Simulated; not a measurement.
## Computed properties of CaZnF4 (I4_1/a)

All numbers come from a plane-wave code. Spin-unpolarised throughout; all numbers are computed.

The cell is CaZnF4 (started from an entry of an open crystallographic database); cell and atoms were relaxed with r2SCAN. Ca is surrounded by 8 F at 2.32–2.37 Å; Zn is surrounded by 4 F at 1.93 Å; F is surrounded by 1 Zn at 1.93 Å and 2 Ca at 2.32–2.37 Å.

Space group I4_1/a:1 (No. 88). a = 5.257 Å, b = 5.257 Å, c = 10.987 Å, α = 90.00°, β = 90.00°, γ = 90.00°
```json
{"atom": "Ca", "site": "4b", "symmetry": "-4..", "x": "0.5000", "y": "0.5000", "z": "0.0000"}
{"atom": "Zn", "site": "4a", "symmetry": "-4..", "x": "0.0000", "y": "0.0000", "z": "0.0000"}
{"atom": "F", "site": "16f", "symmetry": "1", "x": "0.2595", "y": "0.1795", "z": "0.0893"}
```

On this one geometry the levels give:
```tsv
level	k mesh	gap (eV)	kind	edges	least direct gap (eV)	rough cost
LDA	8×8×8	5.14	direct	Γ	5.14	110 core-seconds
PBE	8×8×8	5.39	direct	Γ	5.39	2 core-minutes
r2SCAN	8×8×8	6.05	direct	Γ	6.05	4 core-minutes
HSE06	4×4×4	7.76	direct	Γ	7.76	22 core-minutes
DDH-PBE0	4×4×4	10.66	direct	Γ	10.66	30 core-minutes
PBE0	4×4×4	8.51	direct	Γ	8.51	23 core-minutes
Hartree-Fock	4×4×4	18.10	direct	Γ	18.10	25 core-minutes
```
PBE: smearing of 0.02 eV; the others have fixed occupations.
Wave cutoffs: 420 eV, 500 eV (r2SCAN).
Costs come from shared machines and give only the order; PBE's includes the band path. The runs had 4 threads of Arm Neoverse N1, on a shared host.

HSE06 gives a direct gap of 7.76 eV at Γ.

r2SCAN covers 28 % of the step from PBE to HSE06, while HSE06 needs about 6 times r2SCAN's cost (on a coarser mesh). Among these functionals the gap stays direct.

The meshes of the hybrids are coarse, so their gaps aren't converged to the digits shown.
